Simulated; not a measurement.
MnCl₂: competing structures

All numbers below come from DFT PBE, scalar-relativistic, plane waves, PAW. All cells share a 420 eV cutoff and Γ-centred k meshes spaced at most 0.3 Å⁻¹ (0.19 for metals, 2π included).

Temperature and zero-point effects are left out. The comparison covers the computed candidates alone. Weakly bound directions are ill-defined at this level, which has no dispersion term (MnCl2 R-3m, MnCl2 R3m). Compounds of this kind are mostly antiferromagnets with correlated d electrons. The runs began with parallel moments and used no Hubbard U, so such a phase can lie too high, and one that is known to be stable (NiO, say) can come out unstable. Magnetic atoms first started from parallel or listed moments, and other orders weren't tried. The functional can misorder magnetic and non-magnetic phases.

```json
{"#": "1", "started from": "database cell", "space group": "R-3m (No. 166)", "atoms": "3", "V (Å³/atom)": "26.9", "ΔE (meV/atom)": "0", "gap on mesh (eV)": "1.79", "net m per atom / largest site m (μB)": "1.67 / 4.39"}
{"#": "2", "started from": "3R molybdenite type", "space group": "R3m (No. 160)", "atoms": "3", "V (Å³/atom)": "25.7", "ΔE (meV/atom)": "138", "gap on mesh (eV)": "1.71", "net m per atom / largest site m (μB)": "1.67 / 4.37"}
```

The lowest structure: Space group R-3m (No. 166), trigonal, a = 3.716 Å, c = 20.230 Å. Mn has 6 Cl at 2.55 Å; Cl is coordinated by 3 Mn at 2.55 Å. Its energy against the elements is -1.109 eV/atom. The zero of energy is the lowest elemental structures computed at the same level (Cl₂ as a molecule); no fitted shifts are applied.

```xyz
3
Lattice="1.8581 1.0728 6.7434 -1.8581 1.0728 6.7434 0.0000 -2.1455 6.7434" Properties=species:S:1:pos:R:3 pbc="T T T"
Mn    0.0000    0.0000    0.0000
Cl    0.0000    0.0000    5.3608
Cl    0.0000    0.0000   14.8693
```

The second: Space group R3m (No. 160), trigonal, a = 3.556 Å, c = 21.137 Å. Mn is coordinated by 6 Cl at 2.58 Å; Cl on Wyckoff site a (1 atom of the primitive cell) is coordinated by 3 Mn at 2.58 Å; Cl on Wyckoff site a (1 atom of the primitive cell) is coordinated by 3 Mn at 2.58 Å.

Timing: 6 of the runs behind this (inputs of 2 to 29 atoms) took 5.9 s to 3.8 min of wall time each (median 2.3 min), on 1 to 10 threads of various Arm Neoverse and Intel Xeon processors (where recorded). For example: PBE relaxation (2 atoms), 20 s on one thread; PBE cell relaxation (3 runs, 3 to 20 atoms), 3 to 3.8 min each on 1 to 4 threads. The times give a sense of scale, and aren't a controlled comparison. Some hosts were shared, so the times are rough. The program was a development build.
